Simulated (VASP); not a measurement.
# MgSe: how does this run end? (RPA pressure from two volumes)

MgSe, Fm-3m (no. 225), 2 atoms in the cell. PBE, RPA total energies; PAW potentials Se_GW, Mg_GW (PBE set).

INCAR.step1:
```
ISMEAR   = 0              # smearing method
SIGMA    = 0.05           # smearing width, eV
EDIFF    = 1E-8           # SCF threshold, eV
PREC     = Accurate       # precision mode
LASPH    = T              # aspherical terms in the spheres
LREAL    = F              # projectors in reciprocal space
LCHARG   = F              # write CHGCAR
ENCUT    = 250            # plane-wave cutoff, eV
GGA      = PE             # functional
LWAVE    = T              # write WAVECAR
ALGO     = Normal         # electronic algorithm
KPAR     = 4             
```

INCAR.step2, as INCAR.step1 but for:
```
- LWAVE = T
- ALGO = Normal
+ ALGO = Eigenval
+ NELM = 1
+ LWAVE = F
+ PRECFOCK = Normal
+ LHFCALC = T
+ AEXX = 1.0
+ ALDAC = 0.0
+ AGGAC = 0.0
+ HFRCUT = -1
```

INCAR.step3:
```
ISMEAR   = 0              # smearing method
SIGMA    = 0.05           # smearing width, eV
EDIFF    = 1E-8           # SCF threshold, eV
PREC     = Accurate       # precision mode
LASPH    = T              # aspherical terms in the spheres
LREAL    = F              # projectors in reciprocal space
LCHARG   = F              # write CHGCAR
ENCUT    = 250            # plane-wave cutoff, eV
GGA      = PE             # functional
ALGO     = ACFDT          # electronic algorithm
NOMEGA   = 12             # frequency points
LWAVE    = F              # write WAVECAR
PRECFOCK = Normal       
ESF_SPLINES= T            
NBANDS   = 32             # bands
```

KPOINTS.step1:
```
Automatic mesh
0
Gamma
  6 6 6
  0 0 0
```

KPOINTS.step3:
```
Automatic mesh
0
Gamma
  4 4 4
  0 0 0
```

POSCAR.step1:
```
MgSe
1.0
    0.0000000000      2.6979678146      2.6979678146
    2.6979678146      0.0000000000      2.6979678146
    2.6979678146      2.6979678146      0.0000000000
Se Mg
1 1
Direct
    0.5000000000      0.5000000000      0.5000000000
    0.0000000000      0.0000000000      0.0000000000
```

POSCAR.step4:
```
MgSe
1.0
    0.0000000000      2.7524869036      2.7524869036
    2.7524869036      0.0000000000      2.7524869036
    2.7524869036      2.7524869036      0.0000000000
Se Mg
1 1
Direct
    0.5000000000      0.5000000000      0.5000000000
    0.0000000000      0.0000000000      0.0000000000
```

Commands (each step's output is kept before the next begins):
```
cat potpaw_PBE.64/Se_GW/POTCAR potpaw_PBE.64/Mg_GW/POTCAR > POTCAR
cp INCAR.step1 INCAR
cp KPOINTS.step1 KPOINTS
cp POSCAR.step1 POSCAR
mpirun -np 4 vasp_std > vasp.out
cp INCAR.step2 INCAR
mpirun -np 4 vasp_std > vasp.out
rm WAVECAR CHG
cp INCAR.step3 INCAR
cp KPOINTS.step3 KPOINTS
mpirun -np 4 vasp_std > vasp.out
rm WAVECAR CHG
cp INCAR.step1 INCAR
cp KPOINTS.step1 KPOINTS
cp POSCAR.step4 POSCAR
mpirun -np 4 vasp_std > vasp.out
cp INCAR.step2 INCAR
mpirun -np 4 vasp_std > vasp.out
rm WAVECAR CHG
cp INCAR.step3 INCAR
cp KPOINTS.step3 KPOINTS
mpirun -np 4 vasp_std > vasp.out
```

## Answer

The run ends normally, but its results are wrong: RPA pressure -38.48 in place of 0.98 GPa.

Cause: NBANDS typed in the all-in-one step, so no ground state is computed first.

Changes that mend it:
```
(steps 3 and 6)
- NBANDS = 32
```

The working inputs serve as the yardstick here. Their own meshes and cutoffs needn't be converged.

Cost: 3 timed runs behind this (inputs of 2 atoms) took 49 s to 81 min of wall time each, on 4 MPI ranks of AMD EPYC 7R13 (Zen 3). For example: PBE relaxation, 81 min. The hosts were shared with other jobs, which can slow a run.
